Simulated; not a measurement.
AlP (P6_3mc) from a database structure at its r2SCAN geometry. The base run uses HSE06 on a modest mesh; each further run changes one setting, sensibly or not. Doubtful ones may also carry a cap on iterations. All numbers are computed, and spin polarisation is off unless an edit sets a moment.

Base input:
```yaml
crystal:
  lattice:
    - [3.8666283068, 0.0, 0.0]
    - [-1.9333141534, 3.3485983406, 0.0]
    - [0.0, 0.0, 6.3518502566]
  atoms:
    - { symbol: Al, position: [0.3333333333, 0.6666666667, 0.0001592628] }
    - { symbol: Al, position: [0.6666666667, 0.3333333333, 0.5001592628] }
    - { symbol: P, position: [0.3333333333, 0.6666666667, 0.3748407372] }
    - { symbol: P, position: [0.6666666667, 0.3333333333, 0.8748407372] }
kpoints:
  mp_grid: { grid: [6, 6, 2] }
hamiltonian:
  xc: hse06
scf:
  occupations: { method: fixed }
  n_extra_bands: 5
output:
  forces: true
  stress: true
  eigenvalues: true
  write_density: true
  write_potential: true
  elf: true
  volumetric_format: npy
```

Base results:
```
Basis set: ecut = 420 eV, 1641 PW (Γ)
Symmetry: 12 space group operations
Space group: P63mc (ITA 186)
k-points: 14 of 72
Exchange kernel: α = 0.2500, screened, ω = 0.2079 Å⁻¹, Wigner–Seitz truncation, v(0) = 1028.9646 eV·Å³, q-mesh 6×6×2
hybrid SCF converged: 2 outer / 9 inner (+2 warm-up)
Free energy (F): -2590.876411 eV
Fermi energy:    4.593076 eV
--- Forces (eV/Å), atoms counted from 1 ---
  atom   1  Al      0.00000      0.00000    -0.01572
  atom   2  Al      0.00000      0.00000    -0.01572
  atom   3  P       0.00000      0.00000      0.01571
  atom   4  P       0.00000      0.00000      0.01571
--- Stress (GPa, compression-positive) ---
       -0.132162       0.000000       0.000000
        0.000000      -0.132162       0.000000
        0.000000       0.000000      -0.166783
  P = ⅓ Tr σ = -0.1437 GPa (-1.437 kbar)
--- Band table (eV; the first three rows and the last of 14) ---
  k-point 0: bands = […, -1.5817, 3.5691, 3.5691, 4.4579, 4.5931, 4.5931, 7.8189, 8.7532, 9.7362, 9.7362, …]
  k-point 1: bands = […, 1.0223, 1.0223, 4.0306, 4.0306, 4.0306, 4.0306, 8.6894, 8.6894, 10.2796, 10.2796, …]
  k-point 2: bands = […, -1.3236, 1.9712, 3.0772, 3.1145, 4.1873, 4.3435, 8.4424, 9.5072, 10.0886, 10.3421, …]
  k-point 13: bands = […, -1.1722, -1.1722, 0.8503, 0.8503, 3.2321, 3.2321, 8.5097, 8.5097, 10.1612, 10.1612, …]
```
The gap over this mesh is 2.669 eV.

Command: `dft run input.yaml --threads 4 --pin off --max-ram 4608MiB --backend cpu --events-out ev --progress --plain --runs-dir out`. It took 20 s on 4 threads of Arm Neoverse N1, with other jobs on the host; peak host memory 1.1 GiB.

Q: The input is altered as follows. How does the run end?
```yaml
hamiltonian:
  xc:
    exchange: pbe
    correlation: pbe
    exx: { coeff: 1.0, omega: 0.2078 }
```

A: That is 100 % exact exchange, screened with ω = 0.2078 1/Å, against HSE06's 25 % screened at 0.208 1/Å. The mean stress moves by -3.7 GPa and the gap on the mesh by +2.424 eV (to 5.093). Totals of different functionals aren't comparable.
Lines that differ from the base's log, and the results:
```
Exchange kernel: α = 1.0000, screened, ω = 0.2078 Å⁻¹, Wigner–Seitz truncation, v(0) = 1029.6240 eV·Å³, q-mesh 6×6×2
hybrid SCF converged: 3 outer / 16 inner (+2 warm-up)
Free energy (F): -2597.439659 eV
Fermi energy:    3.017242 eV
--- Forces (eV/Å), atoms counted from 1 ---
  atom   1  Al      0.00000      0.00000    -0.02565
  atom   2  Al      0.00000      0.00000    -0.02565
  atom   3  P       0.00000      0.00000      0.02571
  atom   4  P       0.00000      0.00000      0.02571
--- Stress (GPa, compression-positive) ---
       -3.834820       0.000000       0.000000
        0.000000      -3.834820       0.000000
        0.000000       0.000000      -3.928727
  P = ⅓ Tr σ = -3.8661 GPa (-38.661 kbar)
```

Q: What happens with this change?
```yaml
scf:
  occupations: { method: fermi_dirac, width: 0.2 }
```

A: Energy, stress and gap stay within 1 meV an atom, 0.1 GPa and 0.005 eV of the base. The term −TS is -0.2 meV an atom.

Q: The input is altered as follows. How does the run end?
```yaml
hamiltonian:
  xc: { exchange: pbe, correlation: pbe, exx: { coeff: 0.4, omega: 0.3 } }
```

A: That is 40 % exact exchange, screened with ω = 0.3 1/Å, against HSE06's 25 % screened at 0.208 1/Å. The mean stress moves by -0.6 GPa and the gap on the mesh by +0.165 eV (to 2.833). Totals of different functionals aren't comparable.
```
Exchange kernel: α = 0.4000, screened, ω = 0.3000 Å⁻¹, Wigner–Seitz truncation, v(0) = 502.0234 eV·Å³, q-mesh 6×6×2
hybrid SCF converged: 2 outer / 11 inner (+2 warm-up)
Free energy (F): -2591.986869 eV
Fermi energy:    4.468578 eV
--- Forces (eV/Å), atoms counted from 1 ---
  atom   1  Al      0.00000      0.00000    -0.01817
  atom   2  Al      0.00000      0.00000    -0.01817
  atom   3  P       0.00000      0.00000      0.01818
  atom   4  P       0.00000      0.00000      0.01818
--- Stress (GPa, compression-positive) ---
       -0.708160       0.000000       0.000000
        0.000000      -0.708160       0.000000
        0.000000       0.000000      -0.746090
  P = ⅓ Tr σ = -0.7208 GPa (-7.208 kbar)
```

Q: Predict the outcome of this edit.
```yaml
hamiltonian:
  xc: { exchange: pbe, correlation: pbe, exx: { coeff: 0.1 } }
```

A: That is 10 % exact exchange, at all ranges, against HSE06's 25 % screened at 0.208 1/Å. The mean stress moves by +0.8 GPa and the gap on the mesh by -0.167 eV (to 2.502). Totals of different functionals aren't comparable.
```
hybrid SCF converged: 2 outer / 7 inner (+2 warm-up)
Free energy (F): -2589.933605 eV
Fermi energy:    4.731508 eV
--- Forces (eV/Å), atoms counted from 1 ---
  atom   1  Al      0.00000      0.00000    -0.01297
  atom   2  Al      0.00000      0.00000    -0.01297
  atom   3  P       0.00000      0.00000      0.01295
  atom   4  P       0.00000      0.00000      0.01295
--- Stress (GPa, compression-positive) ---
        0.687246       0.000000       0.000000
        0.000000       0.687246       0.000000
        0.000000       0.000000       0.664229
  P = ⅓ Tr σ = 0.6796 GPa (6.796 kbar)
--- Band table (eV; the first three rows and the last of 14) ---
  k-point 0: bands = […, -1.1382, 3.7651, 3.7651, 4.6016, 4.7315, 4.7315, 7.7285, 8.5974, 9.6106, 9.6106, …]
  k-point 1: bands = […, 1.3092, 1.3092, 4.2000, 4.2000, 4.2000, 4.2000, 8.5700, 8.5700, 10.1363, 10.1363, …]
  k-point 2: bands = […, -0.8969, 2.2136, 3.2595, 3.3271, 4.3416, 4.4957, 8.3589, 9.3492, 9.9536, 10.1868, …]
  k-point 13: bands = […, -0.7539, -0.7539, 1.1484, 1.1484, 3.4385, 3.4385, 8.4247, 8.4247, 10.0674, 10.0674, …]
```

The stress of a hybrid is loosely converged in these runs.

The meshes of the hybrids are coarse, so their gaps aren't converged to the digits shown.
